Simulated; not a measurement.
A crystal relaxed with r2SCAN in a plane-wave code has space group Fm-3m (No. 225) and a = 9.121 Å.

```tsv
atom	site	x	y	z
K	4b	0.5000	0.0000	0.0000
Rb	8c	0.2500	0.7500	0.7500
In	4a	0.0000	0.0000	0.0000
Xx	24e	0.5000	0.0000	0.7271
```

With r2SCAN the valence top lies at L and the conduction bottom at Γ, 6.27 eV higher; the smallest vertical gap, at Γ, is 6.45 eV. The HSE06 gap is indirect, 7.52 eV (L to Γ), below the direct gap of 7.79 eV at Γ. The PBE gap is indirect, 5.54 eV (L to Γ), below the direct gap of 5.65 eV at Γ. Meshes: r2SCAN 6×6×6, HSE06 4×4×4, PBE 6×6×6. r2SCAN's ε∞ is 2.0 in all directions.

**Question.** Which element is Xx?
A. I
B. Br
C. Cl
D. F

**Answer.** D. Xx is F: a 10-atom cell of KRb2InF6 from a published structure. K is surrounded by 6 F at 2.49 Å; Rb is surrounded by 12 F at 3.23 Å; In is surrounded by 6 F at 2.07 Å; F is surrounded by 1 In at 2.07 Å and 1 K at 2.49 Å and 4 Rb at 3.23 Å.

Computed at 0 K without zero-point motion; spin polarisation is off.

No spin-orbit coupling is included; it can move band edges with weight on the heavy atoms by tenths of an eV.

The meshes of the hybrids are coarse, so their gaps aren't converged to the digits shown.

For a response run the program warns that the ground state's bands aren't all converged, so ε∞ carries an extra error.

Timing: 7 timed runs behind this (inputs of 10 atoms) took 7.1 to 58 s of wall time each (median 15 s), on 2 threads of AMD EPYC 7R13 (Zen 3), plus one NVIDIA H100 GPU for 3 of the runs. Among them: PBE band structure, 7.1 s on 2 threads; HSE06 single point, 58 s on one NVIDIA H100 GPU, with 2 threads. This isn't a like-for-like benchmark. The hosts were shared, so the times are rough. The program was a development build.
